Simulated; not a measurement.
## CaCl₂ + CaF₂ → 2 CaClF

All three solids are relaxed on PAW files, and every method takes those cells: CaClF in P4/nmm, a = 3.87 Å, b = 3.87 Å, c = 6.87 Å, α = 90.00°, β = 90.00°, γ = 90.00°, 6×6×4 k mesh, smearing 0.02 eV; CaCl₂ in P4_2/mnm, a = 6.40 Å, b = 6.40 Å, c = 4.17 Å, α = 90.00°, β = 90.00°, γ = 90.00°, 4×4×6 k mesh, smearing 0.02 eV; CaF₂ in Fm-3m, a = 5.44 Å, b = 5.44 Å, c = 5.44 Å, α = 90.00°, β = 90.00°, γ = 90.00°, 9×9×9 k mesh, smearing 0.02 eV.

The product's cell, then the reactants':

```
CELL_PARAMETERS angstrom
3.86796 0.00000 0.00000
0.00000 3.86796 0.00000
0.00000 0.00000 6.87087
ATOMIC_POSITIONS crystal
Ca 0.50000 0.00000 0.19323
Ca 0.00000 0.50000 0.80677
Cl 0.50000 0.00000 0.64656
Cl 0.00000 0.50000 0.35344
F 0.00000 0.00000 0.00000
F 0.50000 0.50000 0.00000
```

```xyz
6
Lattice="6.3998 0.0000 0.0000 0.0000 6.3998 0.0000 0.0000 0.0000 4.1681" Properties=species:S:1:pos:R:3 pbc="T T T"
Ca    3.1999    3.1999    2.0841
Ca    0.0000    0.0000    0.0000
Cl    4.4611    4.4611    0.0000
Cl    5.1386    1.2612    2.0841
Cl    1.9387    1.9387    0.0000
Cl    1.2612    5.1386    2.0841
```

```yaml
crystal:
  lattice:
    - [0.00000, 2.71945, 2.71945]
    - [2.71945, 0.00000, 2.71945]
    - [2.71945, 2.71945, 0.00000]
  atoms:
    - { symbol: Ca, position: [0.00000, 0.00000, 0.00000] }
    - { symbol: F, position: [0.25000, 0.25000, 0.25000] }
    - { symbol: F, position: [0.75000, 0.75000, 0.75000] }
```

All numbers are r²SCAN results (scalar-relativistic) from the program, with no spin polarisation. Methods: LAPW: all electrons, basis error target 0.5 meV/atom; PAW: frozen-core files, cutoff 500 eV.

Energies are at zero smearing and zero temperature. The structures come from databases; a reactant may be hypothetical or may itself decompose, and needn't be the lowest polymorph.

The PAW files were made under PBE.

What is the reaction energy per atom of the product, by each method?

LAPW -28.6 meV/atom; PAW -28.5 meV/atom. The product is favoured against these reactants.

How does the volume change, and what would pressure do?

It changes by -18.1 %, so pressure favours the product.

Cost: 6 timed runs behind this (inputs of 3 to 6 atoms) needed 4.6 to 32 s of wall time each (median 19 s), on 2 threads of Arm Neoverse V2. Launch command: `dft run input.yaml --threads 2 --pin off --max-ram 5120MiB --backend cpu --events-out ev --progress --plain --runs-dir out`. The hosts were shared, so the times are rough. The program was a development build.
